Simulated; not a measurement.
GaP: from supercell energies to defect levels (Mg on the Ga site)

These are results of an electronic-structure code, DFT PBE, scalar-relativistic, plane waves, PAW, not measurements. Settings: 420 eV cutoff, 2×2×2 k-mesh, Gaussian smearing of 0.01 eV, collinear spin in charge 0 alone.

Host crystal, relaxed:

```cif
data_structure
_symmetry_space_group_name_H-M 'P 1'
_symmetry_Int_Tables_number 1
_cell_length_a 3.8927
_cell_length_b 3.8927
_cell_length_c 3.8927
_cell_angle_alpha 60.000
_cell_angle_beta 60.000
_cell_angle_gamma 60.000
_cell_volume 41.71
loop_
_atom_site_label
_atom_site_type_symbol
_atom_site_fract_x
_atom_site_fract_y
_atom_site_fract_z
_atom_site_occupancy
Ga1 Ga 0.00000 0.00000 0.00000 1
P1 P 0.75000 0.75000 0.75000 1
```

The Mg on the Ga site was set at (0.000, 0.000, 0.000) of the host cell, in a supercell of 54 sites (1126 Å³), relaxed at fixed cell in each charge q, from a start with the atoms near it displaced at random. The host's Kohn–Sham gap is 1.58 eV and its static dielectric constant 12.9 (mean). For each charge: the supercell's free energy over the neutral one with q electrons exchanged at the valence band top, F(q) − F(0) + qE_v; the image-charge term; and the term that aligns the potential far from the defect with the host's.

| q | F(q) − F(0) + qE_v (eV) | image charge (eV) | alignment (eV) |
| --- | --- | --- | --- |
| 0 | 0.000 | 0.000 | 0.000 |
| -1 | -0.062 | 0.156 | 0.039 |

Q: Add the terms and find the levels between neighbouring charges, ε(q/q′) = [A(q′) − A(q)]/(q − q′), with and without the two corrections.

A: A(q): 0.000 eV for 0, 0.133 eV for -1.
| level | corrected (eV over E_v) | uncorrected (eV) |
| --- | --- | --- |
| (0/-1) | 0.13 | -0.06 |

As a check, a point charge in a simple cubic cell of this volume has q²αe²/(2εL) = 0.153 q² eV (e² = 14.40 eV Å, α = 2.837, L = 10.40 Å); the shape of the real cell can change it somewhat. The term grows as q², so it pushes donor levels down and acceptor levels up. The program doubts the alignment for q = -1, so levels beside it are uncertain by about that term.

Q: Which of these charges is lowest with the Fermi level at the valence band top, at mid-gap and at the conduction band bottom?

A: The line A(q) + qE_F that lies lowest gives the charge: 0 at E_F = 0.00 eV, -1 at E_F = 0.79 eV, -1 at E_F = 1.58 eV. In charge 0 the cell has partly filled levels, from a carrier spread over the host's bands, a defect level that the small cell broadens into a band, or a degenerate defect level, so the levels beside it are doubtful. Charges beyond those computed could lie lower near the band edges.

Q: The neutral defect forms at 0.71 eV with atoms taken from and returned to the elements. What are the formation energies at those three Fermi levels, and what share of sites would hold the defect at 1200 K with E_F at mid-gap, if the host still stood at that temperature?

A: E_f = E_f(0) + A(q) + qE_F = 0.71, 0.06, -0.73 eV. With E_f this low the dilute formula fails: the defect would form in large numbers and pin the Fermi level, or these chemical potentials lie outside the host's range of stability. Both elements stand at their elemental potentials, a limit that the host or competing compounds often put out of reach. The small cell and the narrow Kohn–Sham gap leave errors of tenths of an eV or more.

Cost: 3 runs of about 2.1 core-hours in all, on Intel Xeon Processor @ 2.50GHz (Skylake/Cascade Lake) (shared hosts).